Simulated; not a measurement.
**HBr: computed properties**

All numbers below come from an electronic-structure code, DFT PBE+D3(BJ), scalar-relativistic, plane waves, PAW.

Plane waves to 420 eV, a k mesh through Γ of 6×6×4 on the computed 4-atom cell and Gaussian smearing (0.02 eV); no spin polarisation.

The structure is relaxed at this level of theory with its symmetry kept. Whether it is the stable form of this composition wasn't checked.

```yaml
crystal:
  lattice:
    - [3.19576, -2.63566, 0.00000]
    - [3.19576, 2.63566, 0.00000]
    - [0.00000, 0.00000, 5.34120]
  atoms:
    - { symbol: H, position: [0.94899, 0.05101, 0.81254] }
    - { symbol: H, position: [0.05101, 0.94899, 0.31254] }
    - { symbol: Br, position: [0.75234, 0.24766, 0.00846] }
    - { symbol: Br, position: [0.24766, 0.75234, 0.50846] }
```

```
Space group                                                                                                                                 : Cmc2_1 (No. 36)
Volume per atom                                                                                                                             : 151.8 bohr³
Kohn–Sham band gap                                                                                                                          : 4.72 eV, direct at Γ
Löwdin character of the top 1 eV of the valence band                                                                                        : Br 4p 99 %
Löwdin character of the lowest 1 eV of the conduction band                                                                                  : H 1s 46 %, Br 4p 31 %, unprojected 17 %
Electron masses at the edge by Cartesian direction of the standard setting (m_e; degenerate bands sorted by energy; no spin-orbit coupling) : x: 0.54; y: 0.35; z: 0.33
Hole masses at the edge by Cartesian direction of the standard setting (m_e; degenerate bands sorted by energy; no spin-orbit coupling)     : x: 0.52; y: 5.6; z: 5.4
Bulk modulus                                                                                                                                : 5.3 GPa
Its pressure derivative                                                                                                                     : 6.6
Electronic dielectric constant xx, yy, zz of the standard setting (independent particles)                                                   : 2.6, 3.5, 3.6
Bader charges (e)                                                                                                                           : H (2 in the cell) 0.19, Br (2 in the cell) -0.19
```

Run times: 12 of the runs behind this (inputs of 4 atoms) took 3 to 68 s of wall time each (median 15 s), on one thread of AMD EPYC 9R14 (Zen 4) or Arm Neoverse V1. Among them: PBE+D3(BJ) fixed-volume relaxation (7 runs), 11 to 16 s each; PBE+D3(BJ) cell relaxation, 42 s; PBE+D3(BJ) single point, 68 s. Launch command: `dft run input.yaml --threads 1 --pin off --max-ram 2560MiB --backend cpu --events-out ev --progress --plain --runs-dir out`. Each time covers all that its run computed. The hosts were shared, and the program was a development build.
